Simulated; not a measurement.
## Clamped-ion strain scan in WN

All numbers below come from DFT PBEsol, scalar-relativistic, plane waves, PAW. Settings: plane waves to 420 eV, k-mesh 18×18×16 (Γ-centred), Gaussian smearing 0.15 eV. Spin–orbit coupling is left out, which can shift energies with elements as heavy as these. No spin polarisation. Energies are free energies at this smearing, counted from the undisturbed cell; pressure is positive in compression.

The undisturbed cell (as given, not relaxed at this level; it stands at -5.6 GPa, and it needn't be the usual structure):

```
W N
1.0
     2.89000    0.00000    0.00000
    -1.44500    2.50281    0.00000
     0.00000    0.00000    2.83000
W N
1 1
Direct
  0.33333 0.66667 0.50000
  0.00000 0.00000 0.00000
```

The cell is strained by ε times the Voigt pattern (0, 0, 1, 0, 0, 0) (xx, yy, zz, yz, xz, xy; engineering shear) with fractional coordinates fixed. The cell is metallic on the mesh throughout.

| ε | ΔE (meV/atom) |
| --- | --- |
| -0.0600 | 108.3 |
| -0.0450 | 60.8 |
| -0.0300 | 27.9 |
| 0.0000 | 0.0 |
| 0.0150 | 2.7 |
| 0.0300 | 15.0 |
| 0.0450 | 36.0 |
| 0.0600 | 64.8 |

Q: Predict the stress summed along the pattern (GPa, tension positive) at each point.

A:
| ε | stress summed along the pattern (GPa, tension positive) |
| --- | --- |
| -0.0600 | -57.77 |
| -0.0450 | -41.73 |
| -0.0300 | -27.15 |
| 0.0000 | -2.71 |
| 0.0150 | 8.04 |
| 0.0300 | 17.54 |
| 0.0450 | 26.12 |
| 0.0600 | 34.01 |

Timing: 8 of the runs behind this (PBEsol single point; inputs of 2 atoms) needed 4.6 to 6.9 s of wall time each (median 5.6 s), on one thread (processor not recorded). Launch command: `dft run input.yaml --threads 1 --pin off --max-ram 1228MiB --backend cpu --events-out ev --progress --plain --runs-dir out`. The program was a development build.
